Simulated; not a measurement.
# NiO: Co on the Ni sites

Method: DFT r2SCAN, scalar-relativistic, plane waves, PAW. Settings: 500 eV cutoff, 8×8×8 k-mesh, Gaussian smearing of 0.10 eV, collinear spin.

The relaxed crystal:

```xyz
8
Lattice="4.1886 0.0000 0.0000 0.0000 -4.1886 0.0000 0.0000 0.0000 -4.1886" Properties=species:S:1:pos:R:3 pbc="T T T"
Ni    0.0000   -4.1886   -4.1886
Ni    2.0943   -2.0943   -4.1886
Ni    2.0943   -4.1886   -2.0943
Ni    0.0000   -2.0943   -2.0943
O     2.0943   -4.1886   -4.1886
O     0.0000   -2.0943   -4.1886
O     0.0000   -4.1886   -2.0943
O     2.0943   -2.0943   -2.0943
```

Co takes some of the 4 Ni sites (atoms counted from 1 in the order above); cell and atoms are relaxed within the symmetry of each ordered start. In these cells symmetry holds every atom in place, which can leave the energies too high. The mixing energy is per mixed site over the two end members in this structure and cell, which needn't be the stable phases, so a gain doesn't show that the mixture is stable. These are small ordered cells, not random alloys. Gaps are generalised Kohn–Sham gaps over the whole zone.

With moments and this functional the run may sit in a state above the lowest one.

End members: NiO at 9.19 Å³/atom and CoO at 9.33 Å³/atom.

Task: Do Ni and Co mix with a gain or a cost in energy here?

Result: It depends on the fraction and the order: 57.5 meV/site at x = 0.250 (sites 3), -31.0 meV/site at x = 0.500 (sites 1 3), -23.1 meV/site at x = 0.750 (sites 2 3 4).

Task: How well does Vegard's rule hold for the volume?

Result: The excess over the straight line is +0.44 % at x = 0.250, +1.26 % at x = 0.500, +0.35 % at x = 0.750.

Cost: 5 runs of about 28 core-minutes in all, on Arm Neoverse V2 (shared hosts).